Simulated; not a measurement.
# SiTe2 (P-3m1): further runs

Runs on SiTe2. Level: PBE. Tasks: single point.

Everything below comes from runs of the program. Logs are shortened: lines on timing, memory, paths and dates and some standing lists are left out, and cuts for length are marked.

### Step 1. The crystal as given

Symmetry: P-3m1, No. 164, trigonal system. The conventional cell has a = 3.800 Å, b = 3.800 Å, c = 7.079 Å, α = 90.00°, β = 90.00°, γ = 120.00°. Te (site symmetry 3m) is surrounded by 3 Si at 2.72 Å. Si (site symmetry -3m) is surrounded by 6 Te at 2.72 Å.

The cell comes from a database or a generator and needn't be the stable form of this composition.

### Step 2. Single point, PBE, 27.75 Å³/atom (volume scaled by 0.94)

input.yaml

```yaml
crystal:
  lattice:
    - [3.7228879833, 0.0, 0.0]
    - [-1.8614439916, 3.2241155689, 0.0]
    - [0.0, 0.0, 6.9345746998]
  atoms:
    - { symbol: Te, position: [0.6666666667, 0.3333333333, 0.2265916] }
    - { symbol: Te, position: [0.3333333333, 0.6666666667, 0.7734084] }
    - { symbol: Si, position: [0.0, 0.0, 0.0] }
kpoints:
  mp_grid: { grid: [8, 8, 4] }
scf:
  occupations: { method: fermi_dirac, width: 0.05 }
hamiltonian:
  xc: pbe
  pseudopotentials: { kind: all_electron, lapw: { basis_error: 0.001 } }
output:
  forces: true
  stress: true
  eigenvalues: true
```

Potentials or basis: all-electron LAPW, scalar-relativistic.

The run is started by

```console
$ dft run input.yaml --threads 2 --pin off --max-ram 6144MiB --backend cpu --events-out ev --progress --plain --runs-dir out
```

The program printed:

```text
Warning: RAYON_NUM_THREADS=2 ignored (pool sized by the plan → 2); use --threads N
LAPW: plane waves up to 7.507 Å⁻¹, error target 1.0e-3 eV per atom; small_component_spin mean_spin; Si in spheres of 1.184 Å, 12 of its electrons in bands, Dirac shells []; Te in spheres of 1.479 Å, 24 of its electrons in bands, Dirac shells [] (how accurate: hamiltonian.pseudopotentials.lapw.basis_error, Limitations)
Engine: dft, aarch64-unknown-linux-gnu
Pseudopotentials: kind: all_electron
Pseudopotential: Te, LAPW, valence charge 24, lapw/all_electron/scalar/gaussian/Te, Koelling and Harmon's equation, gaussian nucleus
Pseudopotential: Si, LAPW, valence charge 12, lapw/all_electron/scalar/gaussian/Si, Koelling and Harmon's equation, gaussian nucleus
Functional definition: PBE
  parameter kappa = 0.804
  parameter beta = 0.06672455060314922
  exchange = pbe_x(kappa = kappa, mu = beta*pi^2/3)
  correlation = pbe_c(beta = beta)
Crystal: 3 atoms, lattice volume = 83.236 Å³
Basis set: ecut = 214.73880887072545 eV, 623 PW (Γ), exchange–correlation at level 2
Bands: 36, of which v1, the nominal top of the filled ones, is band 30 counted from 1 (29 counted from 0)
Symmetry: 12 space group operations
Space group: P-3m1 (ITA 164), of the structure as read, at distance tolerance 4.4e-5 Å
k-points: 35 of 256
Non-local potential: Te, projectors of the file, none
Non-local potential: Si, projectors of the file, none
Initial density: superposition of atomic densities (chi_scale 0.1, normalization cell, long waves kept (reshape's long-wave potential 0.09 eV rms))
Initial wavefunctions: plane waves of lowest kinetic energy (no species holds an atomic orbital)
Functional: x = pbe(κ = 0.804, μ = 0.2195149727645171), c = pbe(β = 0.06672455060314922)
iter 1 solved again at ethr=9.04e-4 eV; its pass at ethr=1.00e-1 eV (dr2=5.42e-1 eV) is discarded
SCF iter   1: F=—  HF=-377660.890663 eV  |F-HF|=—  |Δ(HF+E_count)|=         —  Δρ=1.77e-2  dr2=5.44e-1  ethr=9.04e-4  ⟨swp⟩=2.1  Hψ=8414  notcnv=0
preconditioner: auto → LDOS  [metal: Δε(μ)=0.043 eV  Ē_g=9.737 eV  σ=0.050 eV  W_gap=0.20  n_scr=22 (ndim 8)  ℏωp=16.3 eV  f_vac=0.125  D(μ)=1.26/eV (n_scr^D=2)  β→1.0]
SCF iter   2: F=—  HF=-377660.878691 eV  |F-HF|=—  |Δ(HF+E_count)|=   1.20e-2  Δρ=9.03e-3  dr2=3.92e-1  ethr=9.04e-4  ⟨swp⟩=3.1  Hψ=4268  notcnv=0
iter 3 solved again at ethr=5.47e-5 eV; its pass at ethr=6.54e-4 eV (dr2=3.28e-2 eV) is discarded
SCF iter   3: F=—  HF=-377660.805745 eV  |F-HF|=—  |Δ(HF+E_count)|=   7.29e-2  Δρ=3.13e-3  dr2=3.26e-2  ethr=5.47e-5  ⟨swp⟩=2.0  Hψ=6702  notcnv=0
SCF iter   4: F=—  HF=-377660.796516 eV  |F-HF|=—  |Δ(HF+E_count)|=         —  Δρ=5.72e-4  dr2=4.23e-4  ethr=5.43e-5  ⟨swp⟩=2.1  Hψ=3839  notcnv=0
the basis was enlarged: its passes take 436.4 KiB over the memory plan, 2 of 2 planned eigensolver slots
SCF iter   5: F=—  HF=-377660.796538 eV  |F-HF|=—  |Δ(HF+E_count)|=   2.18e-5  Δρ=1.51e-4  dr2=1.77e-5  ethr=7.05e-7  ⟨swp⟩=2.7  Hψ=3719  notcnv=0
SCF iter   6: F=—  HF=-377660.796546 eV  |F-HF|=—  |Δ(HF+E_count)|=   8.60e-6  Δρ=2.75e-5  dr2=6.08e-7  ethr=2.95e-8  ⟨swp⟩=2.8  Hψ=3738  notcnv=0
SCF iter   7: F=-377660.796547 eV  HF=-377660.796547 eV  |F-HF|=6.37e-8  |Δ(HF+E_count)|=   1.07e-7  Δρ=9.81e-6  dr2=6.87e-8  ethr=1.01e-9  ⟨swp⟩=3.0  Hψ=3913  notcnv=0
SCF 1 converged in 7 iterations: F = -377660.796547 eV  dr2 = 6.87e-8
SCF converged after 7 iterations
Free energy (F): -377660.796547 eV
Harris-Foulkes:  -377660.796547 eV  (|F-HF|=6.37e-8)
Internal energy: -377660.785865 eV  (E = F + TS)
E sigma→0 (E₀):  -377660.791206 eV
Entropy (-TS):   -0.010681 eV (-3.560 meV/atom)
Fermi energy:    10.579107 eV
--- Per-component energies (eV) ---
  E_band       = -2951.800840
  E_kinetic    = 398430.631266
  E_xc         = -10151.929343
  E_electrostatic = -765939.487788  (all electrons and nuclei)
  E_smearing   = -0.010681  (= −TS)
  E_closure    = 0.000000  (closes the sum)
  E_atoms      = -377649.328458  (free atoms, spherical and without spin; not in F)
  Σ components = -377660.796547   (vs F -377660.796547, Δ=0.00e0)
  Basis errors (estimates in eV, not in F): energy 4.6e-4 per atom: plane waves 4.1e-4 (2.2e-4 summed), levels above the bands 3.6e-59, relativity 4.2e-8, radial functions 4.9e-5, core shells 7.8e-10; eigenvalues (radial functions only) 1.8e-6; not estimated: angular momenta, meshes, grids; target (lapw.basis_error) 1.0e-3; muffin-tin radii Si 1.184 Å, Te 1.479 Å
--- Forces (eV/Å), atoms counted from 1 ---
  atom   1  Te     0.00000000    -0.00000000     0.77347861
  atom   2  Te    -0.00000000     0.00000000    -0.77347861
  atom   3  Si    -0.00000000     0.00000000     0.00000000
  max |Σ_I F_I| component: 1.16e-18 eV/Å
--- Stress (GPa, compression-positive) ---
        4.048096       0.000000       0.000000
       -0.000000       4.048096       0.000000
        0.000000       0.000000       5.409710
  P = ⅓ Tr σ = 4.5020 GPa (45.020 kbar)
--- Band table (eV; the first three rows and the last of 35) ---
  k-point 0: bands = ["-148.7422", "-148.7422", "-124.3175", "-98.8001", "-98.8001", "-98.8001", "-98.8001", "-98.7498", "-98.7498", "-80.3713", "-80.3713", "-80.3681", "-26.1560", "-26.1560", "-26.1554", "-26.1554", "-26.1119", "-26.1119", "-26.1083", "-26.1083", "-26.0988", "-26.0968", "-3.3528", "-1.1718", "3.9820", "9.5599", "9.8909", "9.8909", "10.4753", "10.4753", "11.8580", "13.8799", "14.0339", "14.0339", "15.3552", "17.2136"]
  k-point 1: bands = ["-148.7422", "-148.7422", "-124.3175", "-98.8001", "-98.8001", "-98.8001", "-98.8001", "-98.7498", "-98.7498", "-80.3713", "-80.3713", "-80.3681", "-26.1560", "-26.1560", "-26.1554", "-26.1554", "-26.1118", "-26.1118", "-26.1084", "-26.1084", "-26.0986", "-26.0969", "-3.3202", "-1.2746", "4.3420", "8.6339", "9.8815", "9.8815", "10.5034", "10.5034", "12.3155", "13.7969", "13.9577", "13.9577", "16.2586", "17.1451"]
  k-point 2: bands = ["-148.7422", "-148.7422", "-124.3175", "-98.8001", "-98.8001", "-98.8001", "-98.8001", "-98.7498", "-98.7498", "-80.3713", "-80.3713", "-80.3681", "-26.1560", "-26.1560", "-26.1555", "-26.1555", "-26.1116", "-26.1116", "-26.1085", "-26.1085", "-26.0984", "-26.0972", "-3.2853", "-1.3755", "4.7988", "7.8103", "9.8728", "9.8728", "10.5313", "10.5313", "12.5667", "13.7419", "13.8839", "13.8839", "17.0815", "17.0815"]
  k-point 34: bands = ["-148.7422", "-148.7422", "-124.3175", "-98.8001", "-98.8001", "-98.8001", "-98.8001", "-98.7498", "-98.7498", "-80.3713", "-80.3713", "-80.3681", "-26.1523", "-26.1514", "-26.1480", "-26.1477", "-26.1159", "-26.1136", "-26.1130", "-26.1101", "-26.0913", "-26.0911", "-0.3907", "-0.1901", "2.2470", "5.3229", "5.7271", "6.4903", "9.2672", "9.5264", "11.6909", "13.9120", "13.9682", "15.1638", "16.1688", "18.3130"]
```

It took 9.7 s on 2 threads of Arm Neoverse V1, shared host; peak memory 0.38 GiB.

Results:

```yaml
Free_energy: -377660.7965 eV
Pressure: 4.5 GPa
Largest_force: 0.773 eV/Å
Band_gap_on_the_k_mesh: none (metal or under the smearing width)
```

Caveat: this functional lacks dispersion, which binds the layers, so the pressure and a relaxed spacing across them are unreliable.

### Step 3. Single point, PBE, 28.34 Å³/atom (volume scaled by 0.96)

input.yaml, as its differences from that of step 2:

```diff
@@ -2,5 +2,5 @@
   lattice:
-    - [3.7228879833, 0.0, 0.0]
-    - [-1.8614439916, 3.2241155689, 0.0]
-    - [0.0, 0.0, 6.9345746998]
+    - [3.7491063681, 0.0, 0.0]
+    - [-1.874553184, 3.2468213562, 0.0]
+    - [0.0, 0.0, 6.983411342]
   atoms:
```

Potentials or basis: all-electron LAPW, scalar-relativistic.

The run is started by

```console
$ dft run input.yaml --threads 2 --pin off --max-ram 6144MiB --backend cpu --events-out ev --progress --plain --runs-dir out
```

It took 9.7 s on 2 threads of Arm Neoverse V1, shared host; peak memory 0.38 GiB.

The run converged. Its results:

```
Free energy            : -377660.8382 eV
Pressure               : 3.1 GPa
Largest force          : 0.577 eV/Å
Band gap on the k mesh : none (metal or under the smearing width)
```

Caveat: this functional lacks dispersion, which binds the layers, so the pressure and a relaxed spacing across them are unreliable.

### Step 4. Single point, PBE, 28.93 Å³/atom (volume scaled by 0.98)

input.yaml, as its differences from that of step 3:

```diff
@@ -2,5 +2,5 @@
   lattice:
-    - [3.7491063681, 0.0, 0.0]
-    - [-1.874553184, 3.2468213562, 0.0]
-    - [0.0, 0.0, 6.983411342]
+    - [3.7749630912, 0.0, 0.0]
+    - [-1.8874815455, 3.2692139353, 0.0]
+    - [0.0, 0.0, 7.0315743215]
   atoms:
```

The run is started by

```console
$ dft run input.yaml --threads 2 --pin off --max-ram 6144MiB --backend cpu --events-out ev --progress --plain --runs-dir out
```

It took 9.7 s on 2 threads of Arm Neoverse V1, shared host; peak memory 0.38 GiB.

Results (log left out):

```yaml
Free_energy: -377660.8648 eV
Pressure: 1.8 GPa
Largest_force: 0.395 eV/Å
Band_gap_on_the_k_mesh: none (metal or under the smearing width)
```

Caveat: this functional lacks dispersion, which binds the layers, so the pressure and a relaxed spacing across them are unreliable.

### Step 5. Single point, PBE, 29.52 Å³/atom

input.yaml, as its differences from that of step 4:

```diff
@@ -2,5 +2,5 @@
   lattice:
-    - [3.7749630912, 0.0, 0.0]
-    - [-1.8874815455, 3.2692139353, 0.0]
-    - [0.0, 0.0, 7.0315743215]
+    - [3.8004703723, 0.0, 0.0]
+    - [-1.9002351861, 3.2913038887, 0.0]
+    - [0.0, 0.0, 7.0790864]
   atoms:
```

The run is started by

```console
$ dft run input.yaml --threads 2 --pin off --max-ram 6144MiB --backend cpu --events-out ev --progress --plain --runs-dir out
```

It took 9.7 s on 2 threads of Arm Neoverse V1, shared host; peak memory 0.37 GiB.

The run converged. Its results:

```yaml
Free_energy: -377660.8779 eV
Pressure: 0.6 GPa
Largest_force: 0.228 eV/Å
Band_gap_on_the_k_mesh: none (metal or under the smearing width)
```

Caveat: this functional lacks dispersion, which binds the layers, so the pressure and a relaxed spacing across them are unreliable.

### Step 6. Single point, PBE, 30.11 Å³/atom (volume scaled by 1.02)

input.yaml, as its differences from that of step 5:

```diff
@@ -2,5 +2,5 @@
   lattice:
-    - [3.8004703723, 0.0, 0.0]
-    - [-1.9002351861, 3.2913038887, 0.0]
-    - [0.0, 0.0, 7.0790864]
+    - [3.8256397838, 0.0, 0.0]
+    - [-1.9128198918, 3.3131012384, 0.0]
+    - [0.0, 0.0, 7.1259691332]
   atoms:
```

Potentials or basis: all-electron LAPW, scalar-relativistic.

The run is started by

```console
$ dft run input.yaml --threads 2 --pin off --max-ram 6144MiB --backend cpu --events-out ev --progress --plain --runs-dir out
```

Wall time 9.1 s (2 threads of Arm Neoverse V1, shared host); peak memory 0.37 GiB.

It converged, with:

```yaml
Free_energy: -377660.8791 eV
Pressure: -0.4 GPa
Largest_force: 0.073 eV/Å
Band_gap_on_the_k_mesh: none (metal or under the smearing width)
```

Caveat: this functional lacks dispersion, which binds the layers, so the pressure and a relaxed spacing across them are unreliable.

### Step 7. Single point, PBE, 30.70 Å³/atom (volume scaled by 1.04)

input.yaml, as its differences from that of step 6:

```diff
@@ -2,5 +2,5 @@
   lattice:
-    - [3.8256397838, 0.0, 0.0]
-    - [-1.9128198918, 3.3131012384, 0.0]
-    - [0.0, 0.0, 7.1259691332]
+    - [3.8504822966, 0.0, 0.0]
+    - [-1.9252411483, 3.3346154857, 0.0]
+    - [0.0, 0.0, 7.1722429566]
   atoms:
```

The run is started by

```console
$ dft run input.yaml --threads 2 --pin off --max-ram 6144MiB --backend cpu --events-out ev --progress --plain --runs-dir out
```

Run time: 9.1 s. Hardware: 2 threads of Arm Neoverse V1, shared host; peak memory 0.36 GiB.

The run converged. Its results:

```yaml
Free_energy: -377660.8695 eV
Pressure: -1.3 GPa
Largest_force: 0.069 eV/Å
Band_gap_on_the_k_mesh: none (metal or under the smearing width)
```

Caveat: this functional lacks dispersion, which binds the layers, so the pressure and a relaxed spacing across them are unreliable.

### Step 8. Single point, PBE, 31.29 Å³/atom (volume scaled by 1.06)

input.yaml, as its differences from that of step 7:

```diff
@@ -2,5 +2,5 @@
   lattice:
-    - [3.8504822966, 0.0, 0.0]
-    - [-1.9252411483, 3.3346154857, 0.0]
-    - [0.0, 0.0, 7.1722429566]
+    - [3.8750083228, 0.0, 0.0]
+    - [-1.9375041614, 3.3558556474, 0.0]
+    - [0.0, 0.0, 7.2179272645]
   atoms:
```

The run is started by

```console
$ dft run input.yaml --threads 2 --pin off --max-ram 6144MiB --backend cpu --events-out ev --progress --plain --runs-dir out
```

It took 9 s on 2 threads of Arm Neoverse V1, shared host; peak memory 0.36 GiB.

The run converged. Its results:

* Free energy: -377660.8502 eV
* Pressure: -2.1 GPa
* Largest force: 0.201 eV/Å
* Band gap on the k mesh: none (metal or under the smearing width)

Caveat: this functional lacks dispersion, which binds the layers, so the pressure and a relaxed spacing across them are unreliable.

### Step 9. The reference run

An earlier run on the cell as given: functional PBE; potentials or basis all-electron LAPW, scalar-relativistic; cutoff 202 eV (chosen from the basis error); basis error allowed 0.001 eV/atom; k mesh 8 × 8 × 4; occupations fermi-dirac, width 0.05 eV; no spin polarisation.

- Pressure: 0.6 GPa
- Largest force: 0.228 eV/Å
- Band gap on the k mesh: none (metal or under the smearing width)
